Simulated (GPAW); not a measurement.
Runs of GPAW 26.7.0 on InAs. Symmetry: F-43m, No. 216, cubic system. Conventional cell: a = 6.036 Å, b = 6.036 Å, c = 6.036 Å, α = 90.00°, β = 90.00°, γ = 90.00°. In (site symmetry -43m) has 4 As at 2.61 Å as nearest neighbours. Around As (site symmetry -43m) lie 4 In at 2.61 Å. 

| task | level | potentials or basis | spin | cell | k mesh | cutoff (eV) | maxiter | band path | band points | spin axis theta (degrees) | spin axis phi (degrees) | gap on the mesh (eV) | pressure (GPa) | relaxed volume (Å³/atom) |
| --- | --- | --- | --- | --- | --- | --- | --- | --- | --- | --- | --- | --- | --- | --- |
| band structure | PBEsol | PAW data sets generated in the run's folder for this functional, pw | SOC, no magnetisation | as given | 6 × 6 × 6 | 600 | 150 | GXWKGLUWLK,UX | 60 | 0 | 0 | - | 1.4 | - |
| band structure | revPBE | the program's PAW data sets (release 1.2.1) made for this functional, pw | off | as given | 8 × 8 × 8 | 600 | 150 | GXWKGLUWLK,UX | 100 | - | - | - | (c) | - |
| relaxation of cell and atoms | LDA | the program's PAW data sets (release 1.2.1) made for this functional, pw | off | relaxed | 8 × 8 × 8 | 600 | 150 | - | - | - | - | none | 0.0 | 27.25 |
| relaxation of cell and atoms | PBEsol | PAW data sets generated in the run's folder for this functional, pw | off | relaxed | 8 × 8 × 8 | 600 | 150 | - | - | - | - | none | 0.0 | 28.08 |
| single point | PBEsol | PAW data sets generated in the run's folder for this functional, pw | off | as given | 6 × 6 × 6 | 450 | 80 | - | - | - | - | none | (a) | - |
| band structure | BLYP | PAW data sets generated in the run's folder for this functional, pw | off | as given | 8 × 8 × 8 | 600 | 150 | GXWKGLUWLK,UX | 60 | - | - | - | 7.2 | - |
| band structure | PBEsol | PAW data sets generated in the run's folder for this functional, pw | off | as given | 8 × 8 × 8 | 600 | 150 | GXWKGLUWLK,UX | 80 | - | - | - | 1.3 | - |
| relaxation of cell and atoms | PBE | GPAW PAW data sets (gpaw-data 1.2.1), pw | off | relaxed | 8 × 8 × 8 | 600 | 150 | - | - | - | - | none | 0.0 | (b) |

Alike in all rows: smearing fermi-dirac 0.05 eV.

**Question.** Fill in the values left out.

**Answer.** (a) 0.4; (b) 29.46; (c) 5.3.

Caveats: this crystal is a semiconductor, whose small gap the functional closes, so the metal is an error of the method; spin-orbit coupling is left out, which moves the levels of the heavy elements (some runs); the real-space grid changes only in steps as the cell moves (some runs); spin-orbit coupling was added after a scalar SCF, so levels and gaps hold it while energy, forces, pressure and moments don't (some runs); this program's spin-orbit splittings come out too wide for heavy elements (some runs); the cutoff is short for stress and forces, so pressures can be off by a GPa or more (some runs).

A k mesh can miss the band edges, and rows without SOC leave out spin-orbit coupling on As, In.

A gap of «none» marks a metal or a gap under the smearing width.

Wall-clock times with 2 atoms in the input: PBEsol single point, 7.9 s; LDA cell relaxation, 38 s; BLYP band structure, 44 s; PBEsol band structure (2 runs), 39 to 52 s each; PBEsol cell relaxation, 45 s; revPBE band structure, 58 s; PBE cell relaxation, 2.7 min. They ran on one thread of Arm Neoverse V1 or Intel Xeon Platinum 8488C (Sapphire Rapids). This isn't a like-for-like benchmark. The hosts were shared with other jobs, which can slow a run.
